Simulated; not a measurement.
**MnCuO2 (Crednerite): the effect of functional**

The system is MnCuO2 (Crednerite).

```
Cu Mn O
1.0
     2.76500   -1.44200    0.00000
     2.76500    1.44200    0.00000
    -1.48671    0.00000    5.70755
Cu Mn O
1 1 2
Direct
  0.50000 0.50000 0.50000
  0.00000 0.00000 0.00000
  0.58400 0.58400 0.85700
  0.41600 0.41600 0.14300
```

Alike in all runs:

| Item | Value |
| --- | --- |
| Program | unnamed code |
| Task | band structure |
| Potentials or basis | all-electron LAPW, scalar-relativistic |
| Cutoff | 474 eV |
| Basis error allowed | 0.002 eV/atom |
| k mesh | 10 × 10 × 5 |
| Occupations | fermi-dirac, width 0.05 eV |
| Spin | collinear spin, ferromagnetic start |
| Starting moments | [0.6, 4.0, 0.0, 0.0] μB |

Q: One run gave: pressure 6.7 GPa; moment 3.58 μB; largest force 5.61 eV/Å. Which functional did it use?
A. PBEsol
B. LDA
C. r2SCAN

A: B.

```tsv
functional	pressure (GPa)	moment (μB)	largest force (eV/Å)
PBEsol	14.0	3.78	5.98
LDA	6.7	3.58	5.61
r2SCAN	18.7	3.98	6.89
```

Caveats: the cell's inner coordinates are idealised or old, which leaves forces on the atoms; only a ferromagnetic start was run, and an antiferromagnetic order may lie lower in energy.

Not every run made on this cell is shown here.

Wall times with 4 atoms in the input: PBEsol band structure, 91 s; LDA band structure, 93 s; r2SCAN band structure, 1.8 min. They ran on 4 threads of Arm Neoverse V2. This isn't a like-for-like benchmark. The hosts were shared with other jobs. The program was a development build.
